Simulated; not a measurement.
## Na₂S in 4 trial structures

Na₂S was placed in 4 structures, taken from a database of computed structures, borrowed from other compounds or built from prototypes, and relaxed with PBEsol and then r2SCAN+rVV10 in a plane-wave code, symmetry kept. Energies are static, from a final single point; gaps are the least over its mesh and special points. Computed values for non-magnetic cells; some structures come from databases, others from prototypes and may be hypothetical.

| start | ends in | volume (Å³/atom) | energy, r2SCAN+rVV10 (meV/atom) | gap, r2SCAN+rVV10 (eV) | shaken (PBEsol) |
| --- | --- | --- | --- | --- | --- |
| database cell Pnma (12 atoms) | Pnma | 20.82 | 29 | 2.89 | returns (12 atoms) |
| Cs2Pt type (No. 194) | P6_3/mmc | 19.75 | 87 | 2.48 | falls 10 meV |
| K2O type (No. 143) | P-62m | 20.66 | 34 | 2.65 | returns (18 atoms) |
| antifluorite | Fm-3m | 22.72 | 0 | 3.06 | returns (6 atoms) |

Energies count from the lowest cell; the last column tells what a randomly displaced small cell does when relaxed without symmetry, which tests only the distortions that fit it.

Of the symmetric cells the lowest is the one started from antifluorite, which ends in Fm-3m (No. 225), 29 meV an atom below the next (database cell Pnma (12 atoms)). Other structures, not tried here, could lie lower.

The falls are PBEsol's, in meV an atom on the shaken cell's own mesh; a cell that falls isn't a minimum, and its place in the table may change once it distorts.

The cells in order of energy (the first three):
- antifluorite: Fm-3m, 22.72 Å³ an atom. S is surrounded by 8 Na at 2.81 Å; Na is surrounded by 4 S at 2.81 Å.
- database cell Pnma (12 atoms): Pnma, 20.82 Å³ an atom. Around Na lie 4 S at 2.72–2.79 Å; around Na lie 5 S at 2.86–3.20 Å; around S lie 9 Na at 2.72–3.20 Å.
- K2O type (No. 143): P-62m, 20.66 Å³ an atom. Around Na lie 5 S at 2.99–3.00 Å and 2 Na at 3.14 Å; around Na lie 4 S at 2.71–2.78 Å and 4 Na at 3.14–3.19 Å; around S lie 9 Na at 2.71–3.00 Å; around S lie 9 Na at 2.78–2.99 Å.

The lowest symmetric cell:
```
S Na
1.0
     0.00000    3.24210    3.24210
     3.24210    0.00000    3.24210
     3.24210    3.24210    0.00000
S Na
1 2
Direct
  0.00000 0.00000 0.00000
  0.25000 0.25000 0.25000
  0.75000 0.75000 0.75000
```

Wall time of the runs: r2SCAN+rVV10 single point (4 runs, 3 to 12 atoms), 4.6 to 47 s each on 2 threads, plus one NVIDIA H100 GPU for one of the runs; r2SCAN+rVV10 relaxation (4 runs, 3 to 12 atoms), 11 s to 1.8 min each on 2 threads, plus one NVIDIA H100 GPU for one of the runs; PBEsol relaxation (8 runs, 3 to 18 atoms), 2.2 s to 2 min each on 2 threads, plus one NVIDIA H100 GPU for 3 of the runs. They ran on 2 threads of AMD EPYC 7R13 (Zen 3) or Arm Neoverse V2, plus one NVIDIA H100 GPU for 5 of the runs. The times give a sense of scale, and aren't a controlled comparison. The hosts were shared, and the program was a development build.
